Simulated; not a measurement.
## ScPt: a sweep of one setting

```
CELL_PARAMETERS angstrom
3.27000 0.00000 0.00000
0.00000 3.27000 0.00000
0.00000 0.00000 3.27000
ATOMIC_POSITIONS crystal
Sc 0.50000 0.50000 0.50000
Pt 0.00000 0.00000 0.00000
```

Atom numbers follow the list: Sc1, Pt2.

Conventional cell: a = 3.270 Å, b = 3.270 Å, c = 3.270 Å, α = 90.00°, β = 90.00°, γ = 90.00°. Around Sc (atom 1) lie 8 Pt at 2.83 Å. Pt (atom 2) has 8 Sc at 2.83 Å as nearest neighbours.

The cell is COD entry 1537628, as deposited and not checked against the literature; nothing was relaxed.

Spin polarisation is left out, and whether a magnetic state lies lower isn't shown here.

No spin–orbit coupling, which matters for the heavy atoms here.

All numbers below come from an electronic-structure code, DFT, PBE, all-electron LAPW, scalar-relativistic.

Numerical set-up: a Γ-centred 10×10×10 k mesh, Fermi–Dirac smearing of 0.05 eV, basis error target 0.25 meV/atom, no spin polarisation. One setting is then changed at a time.

```json
{"filling": "Fermi–Dirac 0.05 eV (base)", "energy at zero smearing less the base's (meV/atom)": "0.0", "P (GPa)": "4.69", "cutoff chosen (eV)": "276"}
{"filling": "tetrahedron", "energy at zero smearing less the base's (meV/atom)": "-8.5", "P (GPa)": "–", "cutoff chosen (eV)": "276"}
{"filling": "cold 0.15 eV", "energy at zero smearing less the base's (meV/atom)": "-0.1", "P (GPa)": "4.73", "cutoff chosen (eV)": "276"}
{"filling": "Gaussian 0.05 eV", "energy at zero smearing less the base's (meV/atom)": "-0.1", "P (GPa)": "4.68", "cutoff chosen (eV)": "276"}
{"filling": "Fermi–Dirac 0.28 eV", "energy at zero smearing less the base's (meV/atom)": "?", "P (GPa)": "?", "cutoff chosen (eV)": "276"}
{"filling": "Methfessel–Paxton 0.2 eV", "energy at zero smearing less the base's (meV/atom)": "0.3", "P (GPa)": "4.71", "cutoff chosen (eV)": "276"}
```

(1) Give the missing entry: row "Fermi–Dirac 0.28 eV", column "P (GPa)".

(2) Give the missing entry: row "Fermi–Dirac 0.28 eV", column "energy at zero smearing less the base's (meV/atom)".

## Answers

(1) 4.84.

(2) -6.6.

Timing: 6 timed runs behind this (inputs of 2 atoms) took 24 to 39 s of wall time each (median 26 s), on one thread of Arm Neoverse V1 (where recorded). Some hosts were shared, and the program was a development build.
